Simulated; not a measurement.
Wanted: the native input for a run.

- Task: band structure
- Functional: LDA
- Potentials or basis: all-electron LAPW, scalar-relativistic
- Cutoff: 280 eV (chosen from the basis error)
- Basis error allowed: 0.001 eV/atom
- k mesh: 11 × 11 × 11
- Occupations: fermi-dirac, width 0.05 eV
- Spin: collinear spin, ferromagnetic start
- Starting moments: [0.0, 2.0] μB

CoPd:

```
CELL_PARAMETERS angstrom
1.34593 0.77707 4.29392
-1.34593 0.77707 4.29392
0.00000 -1.55415 4.29392
ATOMIC_POSITIONS crystal
Pd 0.50000 0.50000 0.50000
Co 0.00000 0.00000 0.00000
```

The cell comes from a database or a generator and needn't be the stable form of this composition.

These files were run (other wordings do the same):

input.yaml

```yaml
crystal:
  lattice:
    - [1.3459330638, 0.7770748167, 4.2939193827]
    - [-1.3459330638, 0.7770748167, 4.2939193827]
    - [0.0, -1.5541496334, 4.2939193827]
  atoms:
    - { symbol: Pd, position: [0.5, 0.5, 0.5] }
    - { symbol: Co, position: [0.0, 0.0, 0.0], spin: 2.0 }
kpoints:
  mp_grid: { grid: [11, 11, 11] }
  band_path:
    path:
      - [0.0, 0.0, 0.0]
      - [0.5, 0.0, 0.0]
      - [0.5, 0.1885003314, -0.1885003314]
    npoints: 10
scf:
  occupations: { method: fermi_dirac, width: 0.05 }
hamiltonian:
  xc: lda
  pseudopotentials: { kind: all_electron, lapw: { basis_error: 0.001 } }
magnetization:
  spin_polarized: true
output:
  forces: true
  stress: true
  eigenvalues: true
```

Potentials or basis: all-electron LAPW, scalar-relativistic.

The run is started by

```bash
$ dft run input.yaml --threads 2 --pin off --max-ram 6144MiB --backend cpu --events-out ev --progress --plain --runs-dir out
```

Results of the run:

* Pressure: -16.3 GPa
* Band gap along the path: none (metal or under the smearing width)
* Net moment: 2.17 μB per cell
* Absolute moment: 2.32 μB per cell
* Site moments: Pd +0.30; Co +1.93 μB

Run time: 53 s on 2 threads of Arm Neoverse V2 (shared host), peak memory 0.83 GiB.
